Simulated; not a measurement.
# EuNbO3 with basis.ecutrho_ratio, scf.max_iter changed

All numbers are calculated (PBEsol, collinear spin, no spin-orbit coupling; PAW set soft_2, 420 eV, k-mesh 8×8×8), not measured. These are the settings of the reference run.

Cell:

```
Eu Nb O
1.0
     4.00839    0.00000    0.00000
     0.00000    4.00839    0.00000
     0.00000    0.00000    4.00839
Eu Nb O
1 1 3
Direct
  0.50000 0.50000 0.50000
  0.00000 0.00000 0.00000
  0.50000 0.00000 0.00000
  0.00000 0.50000 0.00000
  0.00000 0.00000 0.50000
```

The reference run of this cell is solved again as a single point with these keys changed:

| key | reference run | changed run |
| --- | --- | --- |
| basis.ecutrho_ratio | not typed | 2 |
| scf.max_iter | not typed | 100 |

**Question.** How does the changed run end?

**Answer.** 

| quantity | reference run | changed run |
| --- | --- | --- |
| energy, changed less reference (meV an atom) | 0 | -2.2 |
| pressure (GPa) | 0.0 | 0.4 |
| largest force (eV/Å) | 0.00 | 0.00 |
| gap on the mesh (eV) | 0.00 | 0.00 |
| moment of the cell (μB) | 6.96 | 6.96 |

The energy moves by 2.2 meV an atom (0.01 eV for the cell). It took 17 iterations. 

Caveats: the reference run: 4f shell without a U, which puts 4f levels too near the Fermi level; the reference run: open f or d shells may hold a state above the lowest; a single point, atoms not relaxed again; the changed cutoff lies under the advised one, so the shift is an error of the basis.

Cost: of two timed runs behind this (inputs of 5 atoms), the shorter took 3.6 s of wall time and the longer 12 s, on 8 threads of Arm Neoverse V1. Of these: PBEsol cell relaxation, 12 s. Launch command: `dft run input.yaml --threads 8 --pin off --max-ram 14336MiB --backend cpu --events-out ev --progress --plain --runs-dir out`. The hosts were shared with other jobs. The program was a development build.
